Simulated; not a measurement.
# BeCo (Pm-3m): single point with PBE

Aim: the single point of BeCo with PBE.

Everything below comes from runs of the program. Logs are shortened: lines on timing, memory, paths and dates and some standing lists are left out, and cuts for length are marked.

## (1) The structure

It takes space group Pm-3m (No. 221, cubic). The conventional cell has a = 2.606 Å, b = 2.606 Å, c = 2.606 Å, α = 90.00°, β = 90.00°, γ = 90.00°. Co (site symmetry m-3m) is surrounded by 8 Be at 2.26 Å. Be (site symmetry m-3m) is surrounded by 8 Co at 2.26 Å.

## (2) Single point, PBE, collinear spin, ferromagnetic start

Contents of input.yaml:

```yaml
crystal:
  lattice:
    - [2.606, 0.0, 0.0]
    - [0.0, 2.606, 0.0]
    - [0.0, 0.0, 2.606]
  atoms:
    - { symbol: Co, position: [0.5, 0.5, 0.5], spin: 3.5 }
    - { symbol: Be, position: [0.0, 0.0, 0.0] }
hamiltonian:
  xc: pbe
  pseudopotentials: { kind: paw }
magnetization:
  spin_polarized: true
kpoints:
  mp_grid: { grid: [10, 10, 10] }
scf:
  occupations: { method: fermi_dirac, width: 0.05 }
output:
  forces: true
  stress: true
  eigenvalues: true
```

Potentials or basis: built-in PAW.

On the command line:

```bash
$ dft run input.yaml --threads 2 --pin off --max-ram 5120MiB --backend cpu --events-out ev --progress --plain --runs-dir out
```

Output:

```text
Warning: where an SCF of this run starts from atoms to list the orders of its open shells, Co (site 0, from 0) starts with 3.00 μB on its 3d shell, in the place of the 3.50 μB that the deck gives it: its open shells can hold no more by Hund's first rule. To start from spheres of the given moment, type scf.initial_density.shell_occupations: []
Warning: RAYON_NUM_THREADS=2 ignored (pool sized by the plan → 2); use --threads N
Engine: dft, aarch64-unknown-linux-gnu
Pseudopotentials: kind: paw
Pseudopotential: Co, paw, valence charge 17, recommended cutoff 420 eV (normal), Co.paw
Pseudopotential: Be, paw, valence charge 2, recommended cutoff 420 eV (normal), Be.paw
Functional definition: PBE
  parameter kappa = 0.804
  parameter beta = 0.06672455060314922
  exchange = pbe_x(kappa = kappa, mu = beta*pi^2/3)
  correlation = pbe_c(beta = beta)
Crystal: 2 atoms, lattice volume = 17.698 Å³
Basis set: ecut = 420 eV, 341 PW (Γ), exchange–correlation on 36×36×36 points (8 copies of the dense FFT grid, shifted against one another)
Bands: 16, of which v1, the nominal top of the filled ones, is band 10 counted from 1 (9 counted from 0)
Symmetry: 48 space group operations
Space group: Pm-3m (ITA 221), of the structure as read, at distance tolerance 2.6e-5 Å
Magnetic group: BNS 221.92 (UNI 1594), of the structure as read, at distance tolerance 2.6e-5 Å
k-points: 56 of 1000
Non-local potential: Co, projectors of the file, l = 0: 3, l = 1: 2, l = 2: 3, l = 3: 1
Non-local potential: Be, projectors of the file, l = 0: 2, l = 1: 2, l = 2: 1
PAW form: soft (Blöchl's): semilocal exchange-correlation on the pseudo side does not see the compensation charge
PAW one-centre angular grid: Co, 590 points (default); XC on 64 Gauss nodes
PAW one-centre angular grid: Be, 110 points (default); XC on 64 Gauss nodes
Initial density: superposition of atomic densities (chi_scale 0.1, normalization cell)
Starting moments: Σ|m| = 3.5 μB on 1 of 2 sites
Initial wavefunctions: pseudopotential atomic-orbital guess
Functional: x = pbe(κ = 0.804, μ = 0.2195149727645171), c = pbe(β = 0.06672455060314922)
SCF iter   1: F=—  HF=-5220.450148 eV  |F-HF|=—  |Δ(HF+E_count)|=         —  Δρ=3.11e-1 (↑3.11e-1 ↓1.37e-1)  dr2=4.00e0  dr2_m=7.98e0  M=0.804 μB ∫|m|=0.951 μB  β_m=0.30  ethr=3.10e-3  ⟨swp⟩=5.5  Hψ=8557  notcnv=0
Mixer restart at iter 1: flushing history
preconditioner: auto → none  [metal: Δε(μ)=0.019 eV  Ē_g=12.345 eV  σ=0.050 eV  W_gap=0.09  n_scr=6 (ndim 8)  ℏωp=29.3 eV  f_vac=0.000  D(μ)=1.80/eV (n_scr^D=26)  sad-step TF]
SCF iter   2: F=—  HF=-5218.702907 eV  |F-HF|=—  |Δ(HF+E_count)|=    1.75e0  Δρ=1.61e-1 (↑1.61e-1 ↓1.55e-1)  dr2=6.90e-2  dr2_m=4.04e0  M=0.761 μB ∫|m|=0.918 μB  β_m=0.51  ethr=3.10e-3  ⟨swp⟩=2.5  Hψ=4032  notcnv=0  defer=160
SCF iter   3: F=—  HF=-5220.583701 eV  |F-HF|=—  |Δ(HF+E_count)|=    1.88e0  Δρ=1.68e-1 (↑1.68e-1 ↓4.24e-2)  dr2=4.72e0  dr2_m=7.12e-1  M=0.620 μB ∫|m|=0.742 μB  β_m=0.43  ethr=3.63e-4  ⟨swp⟩=3.0  Hψ=4682  notcnv=0  defer=161
SCF iter   4: F=—  HF=-5219.423110 eV  |F-HF|=—  |Δ(HF+E_count)|=    1.16e0  Δρ=2.65e-2 (↑4.94e-3 ↓2.65e-2)  dr2=8.27e-2  dr2_m=2.06e-2  M=0.518 μB ∫|m|=0.627 μB  β_m=0.72  ethr=3.63e-4  ⟨swp⟩=3.1  Hψ=4803  notcnv=0  defer=166
SCF iter   5: F=—  HF=-5219.522940 eV  |F-HF|=—  |Δ(HF+E_count)|=   9.98e-2  Δρ=2.20e-2 (↑1.33e-2 ↓2.20e-2)  dr2=1.36e-1  dr2_m=3.21e-3  M=0.461 μB ∫|m|=0.548 μB  β_m=0.86  ethr=3.63e-4  ⟨swp⟩=2.2  Hψ=3598  notcnv=0  defer=168
SCF iter   6: F=—  HF=-5219.515996 eV  |F-HF|=—  |Δ(HF+E_count)|=   6.94e-3  Δρ=5.25e-3 (↑5.25e-3 ↓3.88e-3)  dr2=1.07e-2  dr2_m=8.56e-5  M=0.422 μB ∫|m|=0.488 μB  β_m=0.73  ethr=3.63e-4  ⟨swp⟩=2.5  Hψ=3115  notcnv=0  defer=169
SCF iter   7: F=—  HF=-5219.516765 eV  |F-HF|=—  |Δ(HF+E_count)|=   7.70e-4  Δρ=2.43e-3 (↑2.43e-3 ↓1.22e-3)  dr2=1.54e-3  dr2_m=6.02e-5  M=0.424 μB ∫|m|=0.491 μB  β_m=0.86  ethr=5.64e-5  ⟨swp⟩=1.8  Hψ=2738  notcnv=0  defer=168
SCF iter   8: F=—  HF=-5219.516863 eV  |F-HF|=—  |Δ(HF+E_count)|=   9.80e-5  Δρ=5.48e-4 (↑5.48e-4 ↓4.36e-5)  dr2=4.50e-5  dr2_m=1.20e-5  M=0.423 μB ∫|m|=0.488 μB  β_m=0.89  ethr=8.12e-6  ⟨swp⟩=1.5  Hψ=1972  notcnv=0  defer=169
SCF iter   9: F=—  HF=-5219.516870 eV  |F-HF|=—  |Δ(HF+E_count)|=   6.64e-6  Δρ=9.76e-5 (↑9.76e-5 ↓6.74e-5)  dr2=4.10e-6  dr2_m=4.87e-8  M=0.422 μB ∫|m|=0.486 μB  β_m=0.94  ethr=2.37e-7  ⟨swp⟩=1.5  Hψ=2068  notcnv=0  defer=169
SCF iter  10: F=—  HF=-5219.516870 eV  |F-HF|=—  |Δ(HF+E_count)|=   3.89e-7  Δρ=1.05e-5 (↑9.63e-6 ↓1.05e-5)  dr2=2.34e-10  dr2_m=1.61e-8  M=0.422 μB ∫|m|=0.486 μB  β_m=0.94  ethr=2.16e-8  ⟨swp⟩=2.1  Hψ=2366  notcnv=0  defer=169
SCF iter  11: F=—  HF=-5219.516870 eV  |F-HF|=—  |Δ(HF+E_count)|=   1.42e-9  Δρ=3.66e-6 (↑2.13e-6 ↓3.66e-6)  dr2=2.77e-10  dr2_m=1.29e-9  M=0.422 μB ∫|m|=0.486 μB  β_m=0.89  ethr=1.23e-12  ⟨swp⟩=2.7  Hψ=3079  notcnv=0  defer=169
SCF iter  12: F=-5219.516870 eV  HF=-5219.516870 eV  |F-HF|=2.04e-10  |Δ(HF+E_count)|=  5.46e-12  Δρ=1.04e-6 (↑4.55e-7 ↓1.04e-6)  dr2=2.60e-10  dr2_m=1.43e-11  M=0.422 μB ∫|m|=0.486 μB  ethr=1.23e-12  ⟨swp⟩=5.3  Hψ=6283  notcnv=0
SCF 1 converged in 12 iterations: F = -5219.516870 eV  dr2 = 2.60e-10
SCF converged after 12 iterations
Magnetization: 0.4218 μB (9.7109 up, 9.2891 down)
Absolute magnetization: 0.4858 μB (∫|ρ↑−ρ↓|, with the PAW one-centre terms)
Spin contamination: 0.0032 ħ² per cell (⟨S²⟩ above its minimum at these occupations)
Per-site moments (μB) at R_I (Å): [(0.44398882469441353, 0.9309556584331771), (-0.01948188303520051, 0.9309556584331771)]
Free energy (F): -5219.516870 eV
Harris-Foulkes:  -5219.516870 eV  (|F-HF|=2.04e-10)
Internal energy: -5219.501783 eV  (E = F + TS)
E sigma→0 (E₀):  -5219.509327 eV
Entropy (-TS):   -0.015087 eV (-7.544 meV/atom)
Fermi energy:    14.433774 eV
--- Per-component energies (eV) ---
  E_band       = -287.508637
  E_kinetic    = 477.487403
  E_local      = -3401.290563  (includes V_loc(G=0)·N_el)
  E_nonlocal   = 458.512021
  E_hartree    = 1448.140722
  E_xc         = -179.707941
  E_vxc        = -227.250660  (∫ρ·V_xc dr)
  E_paw        = -1575.201646  (= ΣΔE_a)
  E_vpaw       = -491.247166  (= ΣTr[D̂ρ^β])
  E_aug_tail   = 0.000118  (compensation charges beyond the density's cutoff)
  E_ewald      = -2447.441898
  E_smearing   = -0.015087  (= −TS)
  E_closure    = -0.000000  (closes the sum)
  Σ components = -5219.516870   (vs F -5219.516870, Δ=0.00e0)
--- Forces (eV/Å), atoms counted from 1 ---
  atom   1  Co     0.00000000    -0.00000000     0.00000000
  atom   2  Be    -0.00000000     0.00000000    -0.00000000
  max |Σ_I F_I| component: 7.03e-29 eV/Å
--- Stress (GPa, compression-positive) ---
       -2.833175      -0.000000       0.000000
       -0.000000      -2.833175       0.000000
        0.000000       0.000000      -2.833175
  P = ⅓ Tr σ = -2.8332 GPa (-28.332 kbar)
--- Band table (eV; the first three rows and the last of 112) ---
  k-point 0 ↑: bands = ["-80.3026", "-43.5326", "-43.5326", "-43.5326", "4.8687", "11.6317", "11.6317", "14.1314", "14.1314", "14.1314", "22.0397", "22.0397", "22.0397", "29.5010", "29.5010", "36.0336"]
  k-point 1 ↑: bands = ["-80.3017", "-43.5432", "-43.5317", "-43.5317", "5.0714", "11.6535", "11.6751", "13.9963", "13.9963", "14.1405", "20.9700", "22.3694", "22.3694", "29.5180", "30.6781", "36.0649"]
  k-point 2 ↑: bands = ["-80.2991", "-43.5711", "-43.5293", "-43.5293", "5.6622", "11.6612", "11.7910", "13.6722", "13.6722", "14.1644", "18.9495", "23.2752", "23.2752", "29.5676", "32.6853", "36.2681"]
  k-point 55 ↓: bands = ["-79.7485", "-43.1091", "-43.1091", "-43.1091", "10.7190", "10.7190", "10.7190", "15.3148", "15.3148", "21.0709", "21.0709", "21.0709", "21.7595", "21.7595", "21.7595", "23.1578"]
```

It took 1.7 s on 2 threads of Arm Neoverse V2, shared host; peak memory 0.29 GiB.

Results:

* Free energy: -5219.5169 eV
* Pressure: -2.8 GPa
* Band gap on the k mesh: none (metal or under the smearing width)
* Net moment: 0.42 μB per cell
* Absolute moment: 0.49 μB per cell
* Site moments: Co +0.44; Be -0.02 μB

Levels at points of the mesh, in eV from the Fermi level:
Spin up:
```csv
k point,band 7,band 8,band 9,band 10,band 11,band 12,band 13,band 14
"(0.00, 0.00, 0.00)",-2.80,-0.30,-0.30,-0.30,7.61,7.61,7.61,15.07
"(0.00, 0.00, -0.50)",-2.32,-1.47,-1.47,-0.21,1.20,12.33,12.33,15.32
"(0.00, -0.50, -0.50)",-1.33,-1.33,-1.03,-1.03,0.42,6.23,6.93,12.43
"(-0.50, -0.50, -0.50)",-3.98,0.47,0.47,6.58,6.58,6.58,7.11,7.11
```
Spin down:
```csv
k point,band 5,band 6,band 7,band 8,band 9,band 10,band 11,band 12,band 13,band 14
"(0.00, 0.00, 0.00)",-9.56,-2.50,-2.50,0.22,0.22,0.22,7.59,7.59,7.59,15.13
"(0.00, 0.00, -0.50)",-5.93,-4.20,-1.99,-1.03,-1.03,0.32,1.55,12.35,12.35,15.25
"(0.00, -0.50, -0.50)",-4.05,-2.14,-1.35,-1.35,-0.54,-0.54,0.83,6.43,7.15,12.36
"(-0.50, -0.50, -0.50)",-3.71,-3.71,-3.71,0.88,0.88,6.64,6.64,6.64,7.33,7.33
```
